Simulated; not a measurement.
## EuZn2P2

The computed numbers are results of r²SCAN, scalar-relativistic (collinear spin) in a plane-wave PAW code at 500 eV, 8×8×4 k-mesh, Gaussian smearing of 0.05 eV; PAW files: the program's generated set soft_2.

```xyz
5
Lattice="4.0582 0.0000 0.0000 -2.0291 3.5145 0.0000 0.0000 0.0000 6.8914" Properties=species:S:1:pos:R:3 pbc="T T T"
Eu    0.0000    0.0000    0.0000
P     2.0291    1.1715    5.0340
P     0.0000    2.3430    1.8575
Zn    2.0291    1.1715    2.5260
Zn    0.0000    2.3430    4.3655
```

The chain of runs began from a structure of the Materials Project database, expanded in volume; all values here are this work's own. Such entries can be computed or ordered models and not known phases.

Magnetic state: ferromagnetic, site spin moments Eu 6.79 μB.

The cell has space group P-3m1 (read at 0.01 Å). In it the stress is 0.04, 0.04, 0.04, 0.00, 0.00, 0.00 GPa and the largest force component 0.008 eV/Å. Each change below starts from this cell, without further relaxation. Stress is in GPa, positive in compression, in the order xx, yy, zz, yz, xz, xy; energies are counted from the cell above and are free energies with the smearing's entropy, which match forces and stress in a metal.

Q: What happens when atom 3 (P) is moved by 0.20 Å along x?

A: The energy changes by 133.8 meV per cell, and the force on it along the shift is -1.373 eV/Å (−F/u = 6.87 eV/Å²). Stress: 1.23, 0.50, 0.39, -0.56, 0.00, -0.79. Spin moments: Eu 6.76 μB.
```tsv
atom	Fx (eV/Å)	Fy	Fz
Eu1	0.342	0.062	-0.090
P2	0.098	-0.007	0.002
P3	-1.373	0.231	-0.044
Zn4	0.957	-0.284	0.163
Zn5	-0.024	-0.002	-0.032
```

Q: A single strain component, atoms carried along, gave the stress 0.40, 1.64, 0.45, 0.16, 0.00, 0.00. Which component, and about how large?

A: An engineering strain of -1 % in yy; the energy changes by 5.1 meV per cell.

Q: All atoms and the cell are disturbed at random:
```xyz
5
Lattice="4.0779 0.0166 0.0086 -2.0245 3.5228 0.0068 0.0146 0.0217 6.8169" Properties=species:S:1:pos:R:3 pbc="T T T"
Eu    0.1114   -0.0006    0.0459
P     2.0582    1.1784    5.0582
P    -0.0190    2.3651    1.7933
Zn    2.0001    1.2055    2.4095
Zn   -0.0150    2.3740    4.3577
```
Give the energy change, the stress and the forces.

A: 121.5 meV per cell; stress -0.03, -0.25, 0.19, -0.55, 0.21, -0.49 GPa. Spin moments: Eu 6.73 μB.
```tsv
atom	Fx (eV/Å)	Fy	Fz
Eu1	-0.630	0.010	-0.465
P2	0.064	0.192	-0.589
P3	0.256	-0.044	0.597
Zn4	0.148	-0.050	0.512
Zn5	0.162	-0.109	-0.055
```

Without a U or exact exchange the f states pile up at the Fermi level, so the metal found here may be the functional's error. Scalar-relativistic only: spin–orbit splittings of the heavy atoms' levels are missing. The run wasn't fully tested for a lower electronic state. Site moments are of spin, integrated over atomic spheres. Only parallel moments were tried, so the real magnetic order may be another.

Time and hardware: 4 timed runs behind this (inputs of 5 atoms) needed 44 s to 1.8 min of wall time each, on 4 threads of Arm Neoverse V2. Launch command: `dft run input.yaml --threads 4 --pin off --max-ram 7168MiB --backend cpu --events-out ev --progress --plain --runs-dir out`. The hosts were shared, and the program was a development build.
